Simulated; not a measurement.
# CoO (P3m1): settings compared, part 3 of 3

### 11 Band structure, r2SCAN, collinear spin, ferromagnetic start

input.yaml

```yaml
crystal:
  lattice:
    - [3.1976457435, 0.0, 0.0]
    - [-1.5988228718, 2.7692424462, 0.0]
    - [0.0, 0.0, 5.22870971]
  atoms:
    - { symbol: Co, position: [0.3333333333, 0.6666666667, 0.50336241], spin: 2.0 }
    - { symbol: Co, position: [0.0, 0.0, 0.00347414], spin: 2.0 }
    - { symbol: O, position: [0.3333333333, 0.6666666667, 0.8715556] }
    - { symbol: O, position: [0.0, 0.0, 0.37160885] }
hamiltonian:
  xc: r2scan
  pseudopotentials: { kind: paw }
magnetization:
  spin_polarized: true
kpoints:
  mp_grid: { grid: [10, 10, 5] }
  band_path:
    path:
      - [[0.0, 0.0, 0.0], [0.5, 0.0, 0.0], [0.3333333333, 0.3333333333, 0.0], [0.0, 0.0, 0.0], [0.0, 0.0, 0.5], [0.5, 0.0, 0.5], [0.3333333333, 0.3333333333, 0.5], [0.0, 0.0, 0.5]]
      - [[0.5, 0.0, 0.5], [0.5, 0.0, 0.0]]
      - [[0.3333333333, 0.3333333333, 0.0], [0.3333333333, 0.3333333333, 0.5]]
    npoints: 14
scf:
  occupations: { method: fermi_dirac, width: 0.05 }
  n_extra_bands: 10
output:
  forces: true
  stress: true
  eigenvalues: true
  fatbands: false
```

Potentials or basis: built-in PAW.

Command:

```bash
dft run input.yaml --threads 2 --pin off --max-ram 5632MiB --backend cpu --events-out ev --progress --plain --runs-dir out
```

Standard output:

```text
Warning: RAYON_NUM_THREADS=2 ignored (pool sized by the plan → 2); use --threads N
scf.n_extra_bands = 10 over 23 filled bands (N_el = 46.0): the run solves 33 bands
Engine: dft, x86_64-unknown-linux-gnu
Pseudopotentials: kind: paw
Pseudopotential: Co, paw, valence charge 17, recommended cutoff 500 eV (meta_gga), Co.paw
Pseudopotential: O, paw, valence charge 6, recommended cutoff 500 eV (meta_gga), O.paw
Functional definition: r2SCAN
  parameter k0 = 0.174
  parameter k1 = 0.065
  parameter a1 = 4.9479
  exchange = r2scan_x(k0 = k0, k1 = k1, a1 = a1)
  correlation = r2scan_c
Crystal: 4 atoms, lattice volume = 46.301 Å³
Basis set: ecut = 500 eV, 1165 PW (Γ), exchange–correlation on 96×96×160 points (64 copies of the dense FFT grid, shifted against one another)
Bands: 33, of which v1, the nominal top of the filled ones, is band 23 counted from 1 (22 counted from 0)
Symmetry: 6 space group operations
Space group: P3m1 (ITA 156), of the structure as read, at distance tolerance 3.6e-5 Å
Magnetic group: BNS 156.49 (UNI 1279), of the structure as read, at distance tolerance 3.6e-5 Å
k-points: 58 of 500 (time reversal used)
Non-local potential: Co, projectors of the file, l = 0: 3, l = 1: 2, l = 2: 3, l = 3: 1
Non-local potential: O, projectors of the file, l = 0: 2, l = 1: 2, l = 2: 1
PAW form: soft (Blöchl's): semilocal exchange-correlation on the pseudo side does not see the compensation charge
PAW frozen core: Co, regenerated for the run's functional (the file was generated under x = pbe(κ = 0.804, μ = 0.2195149727645171), c = pbe(β = 0.06672455060314922))
PAW frozen core: O, regenerated for the run's functional (the file was generated under x = pbe(κ = 0.804, μ = 0.2195149727645171), c = pbe(β = 0.06672455060314922))
PAW one-centre angular grid: Co, 590 points (default); XC on 160 Gauss nodes
PAW one-centre angular grid: O, 302 points (default); XC on 160 Gauss nodes
Initial density: superposition of atomic densities (chi_scale 0.1, normalization cell, long waves kept (reshape's long-wave potential 0.00 eV rms))
Starting moments: Σ|m| = 4 μB on 2 of 4 sites
Initial wavefunctions: pseudopotential atomic-orbital guess
Functional: x = r2scan, c = r2scan; τ floored in thin density (d = 2e-4 eV/Å³)
SCF iter   1: F=—  HF=-11396.020669 eV  |F-HF|=—  |Δ(HF+E_count)|=         —  Δρ=1.31e-1 (↑1.31e-1 ↓6.20e-2)  dr2=9.02e0  dr2_τ=3.32e-2  dr2_m=1.55e0  M=5.104 μB ∫|m|=5.104 μB  β_m=1.00  ethr=3.10e-3  ⟨swp⟩=5.6  Hψ=14480  notcnv=0  defer=7
Mixer restart at iter 1: flushing history
[... 39 lines left out ...]
Spin contamination: 2.8597 ħ² per cell (⟨S²⟩ above its minimum at these occupations)
Per-site moments (μB) at R_I (Å): [(2.332887234722113, 0.7941348144299109), (-2.3326684109822184, 0.7940086822655766), (-0.12980629066712324, 0.7941348144299109), (0.12974512986645248, 0.7940086822655766)]
Free energy (F): -11399.417121 eV
Harris-Foulkes:  -11399.417121 eV  (|F-HF|=2.30e-9)
Internal energy: -11399.417106 eV  (E = F + TS)
E sigma→0 (E₀):  -11399.417114 eV
Entropy (-TS):   -0.000015 eV (-0.004 meV/atom)
Fermi energy:    11.149561 eV
--- Per-component energies (eV) ---
  E_band       = -794.961653
  E_kinetic    = 1240.865675
  E_local      = -7813.653034  (includes V_loc(G=0)·N_el)
  E_nonlocal   = 1032.724751
  E_hartree    = 3231.419665
  E_xc         = -454.118836
  E_vxc        = -658.473264  (∫ρ·V_xc dr)
  E_paw        = -3377.686385  (= ΣΔE_a)
  E_vpaw       = -1100.883082  (= ΣTr[D̂ρ^β])
  E_aug_tail   = 0.002151  (compensation charges beyond the density's cutoff)
  E_vtau       = 41.623366  (kinetic-family band-sum trace: ∫τ·v_τ [+ j·A + Jᵃ·Aᵃ] dr)
  E_ewald      = -5258.316798
  E_core_change = -0.654294  (= ΣΔE_core)
  E_smearing   = -0.000015  (= −TS)
  E_closure    = -0.000000  (closes the sum)
  Σ components = -11399.417121   (vs F -11399.417121, Δ=0.00e0)
--- Forces (eV/Å), atoms counted from 1 ---
  atom   1  Co     0.00000000    -0.00000000    -0.00019099
  atom   2  Co     0.00000000     0.00000000    -0.00919814
  atom   3  O     -0.00000000     0.00000000     0.00561616
  atom   4  O      0.00000000    -0.00000000     0.00363926
  max |Σ_I F_I| component: 1.34e-4 eV/Å
--- Stress (GPa, compression-positive) ---
        0.516365      -0.000000       0.000000
       -0.000000       0.516365       0.000000
        0.000000       0.000000       0.510427
  P = ⅓ Tr σ = 0.5144 GPa (5.144 kbar)
--- Band table (eV; the first three rows and the last of 116) ---
  k-point 0 ↑: bands = ["-89.7276", "-85.5414", "-51.6890", "-51.5017", "-51.5017", "-47.5686", "-47.4946", "-47.4946", "-9.9934", "-9.2999", "3.8359", "4.6455", "4.6455", "4.8787", "6.0038", "6.0038", "8.4210", "8.4210", "9.0061", "9.5912", "9.5912", "10.5686", "10.5686", "11.4240", "13.4192", "14.0504", "14.0504", "16.9415", "18.7692", "25.1893", "25.1893", "25.5548", "26.5761"]
  k-point 1 ↑: bands = ["-89.7276", "-85.5414", "-51.6890", "-51.5017", "-51.5017", "-47.5686", "-47.4946", "-47.4946", "-9.9398", "-9.3560", "3.8344", "4.6429", "4.6429", "4.7705", "5.9870", "5.9870", "8.4566", "8.4566", "9.0317", "9.5884", "9.5884", "10.5849", "10.5849", "11.8558", "13.4536", "14.0175", "14.0175", "16.1695", "19.5203", "24.3814", "25.1541", "25.1541", "26.2555"]
  k-point 2 ↑: bands = ["-89.7276", "-85.5414", "-51.6890", "-51.5017", "-51.5017", "-47.5687", "-47.4946", "-47.4946", "-9.8189", "-9.4812", "3.8598", "4.5680", "4.6387", "4.6387", "5.9602", "5.9602", "8.5166", "8.5166", "9.1159", "9.5778", "9.5778", "10.6157", "10.6157", "12.6455", "13.6724", "13.9627", "13.9627", "14.9560", "20.8409", "22.5124", "25.1523", "25.1523", "25.7783"]
  k-point 57 ↓: bands = ["-89.7264", "-85.5402", "-51.6879", "-51.5129", "-51.5094", "-47.5663", "-47.5101", "-47.5052", "-9.3451", "-9.0516", "4.2192", "4.3546", "4.5700", "4.9941", "5.4522", "5.9449", "7.4233", "8.1469", "8.7543", "9.0473", "9.2679", "10.3271", "10.3854", "11.7635", "12.8330", "13.1296", "18.0095", "18.8329", "19.6865", "19.9846", "20.8733", "21.7657", "25.3225"]
```

It took 36 s on 2 threads of Intel Xeon 6975P-C (Granite Rapids), shared host; peak memory 0.63 GiB.

Results:

- Free energy: -11399.4171 eV
- Pressure: 0.5 GPa
- Band gap on the k mesh: 0.72 eV, indirect (least direct gap 0.86 eV)
- Band gap along the path: 0.69 eV, indirect (least direct gap 0.86 eV)
- Net moment: 0.00 μB per cell
- Absolute moment: 5.50 μB per cell
- Site moments: Co +2.33, -2.33; O -0.13, +0.13 μB

Levels at the corners of the path, in eV from the valence-band top:
Spin up:
```csv
point,band 21,band 22,band 23,band 24,band 25,band 26
Γ,-1.14,-0.16,-0.16,0.69,2.69,3.32
M,-1.57,-0.40,-0.03,1.22,1.91,2.61
K,-1.59,-0.37,0.00,1.08,1.77,2.33
Γ,-1.14,-0.16,-0.16,0.69,2.69,3.32
A,-1.16,-0.11,-0.11,2.06,3.11,3.22
L,-1.47,-0.39,-0.37,1.32,2.17,2.54
H,-1.52,-0.41,-0.40,0.99,2.13,2.39
A,-1.16,-0.11,-0.11,2.06,3.11,3.22
L,-1.47,-0.39,-0.37,1.32,2.17,2.54
M,-1.57,-0.40,-0.03,1.22,1.91,2.61
K,-1.59,-0.37,0.00,1.08,1.77,2.33
H,-1.52,-0.41,-0.40,0.99,2.13,2.39
```
Spin down:
| point | band 19 | band 20 | band 21 | band 22 | band 23 | band 24 | band 25 | band 26 | band 27 | band 28 |
| --- | --- | --- | --- | --- | --- | --- | --- | --- | --- | --- |
| Γ | -1.72 | -1.14 | -1.14 | -0.16 | -0.16 | 0.69 | 2.69 | 3.32 | 3.32 | 6.21 |
| M | -2.23 | -1.85 | -1.57 | -0.40 | -0.03 | 1.22 | 1.91 | 2.61 | 6.47 | 6.73 |
| K | -2.64 | -1.66 | -1.59 | -0.37 | 0.00 | 1.08 | 1.77 | 2.33 | 7.54 | 8.34 |
| Γ | -1.72 | -1.14 | -1.14 | -0.16 | -0.16 | 0.69 | 2.69 | 3.32 | 3.32 | 6.21 |
| A | -1.60 | -1.16 | -1.16 | -0.11 | -0.11 | 2.06 | 3.11 | 3.22 | 3.22 | 3.89 |
| L | -2.08 | -1.53 | -1.47 | -0.39 | -0.37 | 1.32 | 2.17 | 2.54 | 5.95 | 6.61 |
| H | -1.85 | -1.63 | -1.52 | -0.41 | -0.40 | 0.99 | 2.13 | 2.39 | 7.53 | 8.69 |
| A | -1.60 | -1.16 | -1.16 | -0.11 | -0.11 | 2.06 | 3.11 | 3.22 | 3.22 | 3.89 |
| L | -2.08 | -1.53 | -1.47 | -0.39 | -0.37 | 1.32 | 2.17 | 2.54 | 5.95 | 6.61 |
| M | -2.23 | -1.85 | -1.57 | -0.40 | -0.03 | 1.22 | 1.91 | 2.61 | 6.47 | 6.73 |
| K | -2.64 | -1.66 | -1.59 | -0.37 | 0.00 | 1.08 | 1.77 | 2.33 | 7.54 | 8.34 |
| H | -1.85 | -1.63 | -1.52 | -0.41 | -0.40 | 0.99 | 2.13 | 2.39 | 7.53 | 8.69 |

Caveat: the magnetic or orbital state may not be the lowest; the PAW data sets come from PBE, with cores solved anew for the run's functional, which leaves a small shift of forces and pressure; the starting moments weren't kept. r2SCAN opens gaps a little over a GGA but as a rule still falls short of measured ones.

### 12 Summary

```tsv
task	level	cutoff (eV)	points for each segment of the path	gap on the mesh (eV)	pressure (GPa)	moment (μB)
band structure	LDA	420	14	none	-18.0	0.00
equation of state	LDA	420	-	-	-	-
band structure	r2SCAN	500	14	0.72	0.5	0.00
```

Alike in all rows: potentials or basis built-in PAW; spin collinear, ferromagnetic start; cell as given; k mesh 10 × 10 × 5; smearing fermi-dirac 0.05 eV.

Caveats: the PAW data sets come from PBE, with cores solved anew for the run's functional, which leaves a small shift of forces and pressure (some runs); the starting moments weren't kept (some runs); semilocal functionals often make such compounds metallic where correlation or magnetic order opens a gap, which also shifts bond lengths (some runs); the minimum lies near or beyond the end of the volumes run (some runs); the magnetic or orbital state may not be the lowest (some runs).

Absolute energies hang on the potentials; compare differences alone.
